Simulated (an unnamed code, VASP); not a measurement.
# Two plane-wave programs on FePt3 (Isoferroplatinum)

Contents of INCAR:

```
PREC = Accurate
ENCUT = 520
EDIFF = 1E-7
ISMEAR = -1
SIGMA = 0.05
LREAL = False
LASPH = True
NELM = 150
ALGO = Normal
ISIF = 2
LWAVE = False
LCHARG = False
ISPIN = 2
MAGMOM = 0 0 0 3
LORBIT = 11
LMAXMIX = 4
GGA = PE
NBANDS = 31
```

KPOINTS

```
Automatic mesh
0
Gamma
  7 7 7
```

File POSCAR:

```
FePt3
1.0
    3.8117773821      0.0000000000      0.0000000000
    0.0000000000      3.8117773821      0.0000000000
    0.0000000000      0.0000000000      3.8117773821
Pt Fe
3 1
Direct
    0.5000000000      0.5000000000      0.0000000000
    0.5000000000      0.0000000000      0.5000000000
    0.0000000000      0.5000000000      0.5000000000
    0.0000000000      0.0000000000      0.0000000000
```

The input input.yaml:

```yaml
crystal:
  lattice:
    - [3.8117773821, 0.0, 0.0]
    - [0.0, 3.8117773821, 0.0]
    - [0.0, 0.0, 3.8117773821]
  atoms:
    - { symbol: Pt, position: [0.5, 0.5, 0.0] }
    - { symbol: Pt, position: [0.5, 0.0, 0.5] }
    - { symbol: Pt, position: [0.0, 0.5, 0.5] }
    - { symbol: Fe, position: [0.0, 0.0, 0.0], spin: 3.0 }
hamiltonian:
  xc: pbe
  pseudopotentials: { kind: paw }
magnetization:
  spin_polarized: true
kpoints:
  mp_grid: { grid: [7, 7, 7] }
scf:
  occupations: { method: fermi_dirac, width: 0.05 }
output:
  forces: true
  stress: true
  eigenvalues: true
  write_density: true
  write_potential: true
  elf: true
  volumetric_format: npy
```

Change from the starting cell: volume scaled by 0.96.

Alike in both runs: task single point; functional PBE; k mesh 7 × 7 × 7; occupations fermi-dirac, width 0.05 eV; collinear spin, ferromagnetic start.

|  | VASP | unnamed code |
| --- | --- | --- |
| version | VASP 6.6.1 | unnamed code |
| potentials or method | VASP PAW PBE potentials, release 64 (Pt, Fe) | unnamed-code PAW |
| plane-wave cutoff (eV) | 520 | 420 |
| valence electrons in the cell | 38 | 70 |

|  | VASP | unnamed code | unnamed code less VASP |
| --- | --- | --- | --- |
| gap on the k mesh at the Fermi level (eV) | none | none | - |
| pressure (GPa) | 20.6 | 21.3 | +0.73 |
| net moment per atom (μB) | 1.01 | 1.02 | +0.013 |
| size of the moment on the site where the two differ most (μB) | 3.09 | 3.14 | +0.047 |

Site moments also hang on the region over which each program counts them. A gap of «none» marks a metal or a gap that the smearing closes. The two sets of potentials don't hold the same shells in valence.

Spin-orbit coupling is left out, which matters for the levels of Pt.

Run times:

- unnamed code: 8.7 s of wall time on 1 thread of an Intel Xeon at 2.3 GHz, started by `dft run input.yaml --threads 1 --pin off --max-ram 3584MiB --backend cpu --events-out ev --progress --plain --runs-dir out`.

Each time is that of a single run on a shared host, so it is rough. A time includes anything else that the run computed. The unnamed code was a development build. These times show the scale of the cost.
